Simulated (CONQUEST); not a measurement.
# Au under changes of volume

One of the cells (16.855 Å³/atom); the others are scaled copies at fixed shape and fractional positions:

```xyz
2
Lattice="2.8779 0.0000 0.0000 0.0000 2.8779 0.0000 0.0000 0.0000 4.0700" Properties=species:S:1:pos:R:3 pbc="T T T"
Au    0.0000    0.0000    0.0000
Au    1.4390    1.4390    2.0350
```

```yaml
Program: CONQUEST 1.3
Functional: PBE
Potentials_or_basis: PseudoDojo NC PBE, DZP, grid of 32 × 32 × 40 points
k_mesh: 9 × 9 × 7
Occupations: fermi-dirac, width 0.05 eV
Spin: no spin polarisation
```

```tsv
volume (Å³/atom)	energy over the lowest point (meV/atom)	pressure (GPa)
15.843	?	?
16.181	100.71	20.6
16.518	61.97	16.3
16.855	32.37	11.5
17.192	12.92	7.6
17.529	0.00	4.8
```

What does the run at 15.843 Å³/atom give?

Energy over the lowest point 150.70 meV/atom; pressure 26.6 GPa.

Worked out: A Birch-Murnaghan fit of order 3 (a polynomial in V^(-2/3)) to the other rows has no minimum within the range. It gives 151.70 meV/atom at 15.843 Å³/atom, against the run's 150.70, and -dE/dV = 27.2 GPa, against 26.6.

Energies are extrapolated to zero smearing.

Caveats: the basis of atomic orbitals isn't converged, which shifts pressures, moduli and gaps; the run breaks the cell's symmetry a little.

Run times: 6 timed runs behind this (PBE equation of state) took 34 to 37 s of wall time each (median 36 s), on one thread of Intel Xeon 6975P-C (Granite Rapids). Launch command: `Conquest`. The hosts were shared with other jobs.
